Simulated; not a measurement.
The system is BaSn5.

```
Ba Sn
1.0
     5.38735    0.00000    0.00000
    -2.69367    4.66558    0.00000
     0.00000    0.00000    7.31306
Ba Sn
1 5
Direct
  0.00000 0.00000 0.50000
  0.33333 0.66667 0.79599
  0.33333 0.66667 0.20401
  0.66667 0.33333 0.20401
  0.00000 0.00000 0.00000
  0.66667 0.33333 0.79599
```

The cell is a database's computed one.

```yaml
Program: an electronic-structure code
Task: relaxation of cell and atoms
Functional: PBEsol
Potentials_or_basis: built-in PAW
Cutoff: "420 eV (not typed: the program's choice for these potentials)"
k_mesh: 6 × 6 × 4
Occupations: fermi-dirac, width 0.05 eV
Spin: no spin polarisation
```

At the start: volume 30.64 Å³/atom.

Task: How do energy, volume and symmetry change on relaxing?

Result: It ends after 5 steps and the volume is 29.11 Å³/atom (-5.0 %); space group P6/mmm (No. 191, to 0.05 Å).

Step by step:
```tsv
step	energy change (eV)	largest force (eV/Å)	volume (Å³)
1	0.0000	0.0861	183.81
2	-0.0718	0.1105	174.53
3	-0.0748	0.0204	174.56
4	-0.0750	0.0017	174.63
5	-0.0738	0.0013	174.63
```

Final structure:
```
Ba Sn
1.0
     5.35727    0.00000    0.00000
    -2.67863    4.63953    0.00000
     0.00000    0.00000    7.02598
Ba Sn
1 5
Direct
  0.00000 0.00000 0.50000
  0.33333 0.66667 0.79151
  0.33333 0.66667 0.20849
  0.66667 0.33333 0.20849
  0.00000 0.00000 0.00000
  0.66667 0.33333 0.79151
```

Caveat: the plane-wave basis is chosen anew once the cell has moved, so the energies of steps on either side of that aren't comparable; the PAW data sets come from PBE, with cores solved anew for the run's functional, which leaves a small shift of forces and pressure.

A run of the PBEsol cell relaxation behind this (6 atoms in its input) needed 37 s (wall time) on one thread of Intel Xeon at 2.3 GHz, with a peak memory of 0.56 GiB. Command: `dft run input.yaml --threads 1 --pin off --max-ram 3584MiB --backend cpu --events-out ev --progress --plain --runs-dir out`. The host was shared with other jobs. The program was a development build.
